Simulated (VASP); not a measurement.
Runs of VASP 6.6.1 on Si11C12 (a cell with a defect). The cell holds a defect, 23 atoms: a = 9.245 Å, b = 6.163 Å, c = 6.163 Å, α = 60.00°, β = 60.00°, γ = 60.00°. 

```csv
task,level,potentials or basis,fixed moment (μB),cell,k mesh,grid for exact exchange (PRECFOCK),screening parameter,mesh quality,moment (μB),largest force (eV/Å)
single point,PBEsol,"VASP PAW PBE potentials, release 64 (Si, C)",1,as given,2 × 3 × 3,-,-,coarse,1.00,0.38
relaxation of the atoms,PBEsol,"VASP PAW PBE potentials, release 64 (Si, C)",3,"atoms relaxed from: atoms moved at random, drawn with an rms of 0.05 Å",2 × 3 × 3,-,-,coarse,3.00,0.02
single point,PBEsol,"VASP PAW PBE potentials, release 64 (Si, C)",3,as given,3 × 4 × 4,-,-,not flagged,3.00,0.06
single point,HSE06,"VASP PAW PBE potentials, release 64 (Si, C)",3,as given,2 × 2 × 2,Fast,0.2 1/A,coarse,3.00,0.27
single point,PBEsol,"VASP PAW PBE potentials, release 64 (Si, C)",-,as given,2 × 3 × 3,-,-,coarse,1.00,0.38
single point,LDA,"VASP PAW LDA potentials, release 64 (Si, C)",3,as given,2 × 3 × 3,-,-,coarse,3.00,(a)
```

Alike in all rows: spin collinear, ferromagnetic start; cutoff (eV) 450; smearing gaussian 0.03 eV.

Problem. Estimate the missing entries.

Solution. (a) 0.18.

Caveats: some runs use coarse meshes; the PAW data sets were made with another functional, which shifts forces and pressure a little (some runs); the total moment is fixed, so each spin has its own Fermi level (some runs).

Wall time of the runs with 23 atoms in the input: LDA single point, 2.1 min; PBEsol single point (3 runs), 2.6 to 5.2 min each; HSE06 single point, 6.1 min; PBEsol relaxation, 14 min. They ran on 4 MPI ranks of Intel Xeon Platinum 8488C (Sapphire Rapids). Launch command: `mpirun -np 4 vasp_std > vasp.out`. The times give a sense of scale, and aren't a controlled comparison. The hosts were shared, so the times are rough.
